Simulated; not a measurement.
ZnSe (F-43m): gap against strain (xy shear, engineering strain (angle))

ZnSe (started from an entry of an open crystallographic database), relaxed with r2SCAN, then strained (xy shear, engineering strain (angle); angles, axes as in the cell below) with the atoms relaxed again within the symmetry that is left. The symmetry is F-43m (No. 216, cubic); a = 5.665 Å in the conventional setting, 22.72 Å³ an atom. Around Zn lie 4 Se at 2.45 Å; around Se lie 4 Zn at 2.45 Å. The values are computed, spin-unpolarised, and not measurements.

```
CELL_PARAMETERS angstrom
0.00000 2.83242 2.83242
2.83242 0.00000 2.83242
2.83242 2.83242 0.00000
ATOMIC_POSITIONS crystal
Zn 0.00000 0.00000 0.00000
Se 0.25000 0.25000 0.25000
```

Gaps are the least over each mesh (PBE 8×8×8, r2SCAN 8×8×8, HSE06 6×6×6 when unstrained) and the special points, which keep their unstrained names; stress is the change from the unstrained cell, compression positive.

```csv
strain (%),"gap, PBE (eV)","gap, r2SCAN (eV)","gap, HSE06 (eV)","edges, HSE06","xy stress, r2SCAN (GPa)","energy rise, r2SCAN (meV/atom)"
-4.22,1.151,1.718,2.266,Γ,+1.76,5.2
-2.64,1.210,1.781,2.331,Γ,+1.10,2.1
0.0,1.294,1.869,2.422,Γ,0.00,0.0
```

Problem. Estimate the row for a strain of -1.25 %.

Solution.
```csv
strain (%),"gap, PBE (eV)","gap, r2SCAN (eV)","gap, HSE06 (eV)","edges, HSE06","xy stress, r2SCAN (GPa)","energy rise, r2SCAN (meV/atom)"
-1.25,1.256,1.830,2.381,Γ,+0.52,0.5
```

The runs are scalar-relativistic, without spin-orbit coupling.

The meshes of the hybrids are coarse, so their gaps aren't converged to the digits shown.

Wall times with 2 atoms in the input: PBE single point (4 runs), 0.75 to 3.8 s each; r2SCAN single point (4 runs), 1.9 to 7.7 s each; HSE06 single point (4 runs), 20 s to 1.8 min each. They ran on 4 threads of various AMD EPYC and Intel Xeon processors. The times give a sense of scale, and aren't a controlled comparison. The hosts were shared with other jobs. The program was a development build.
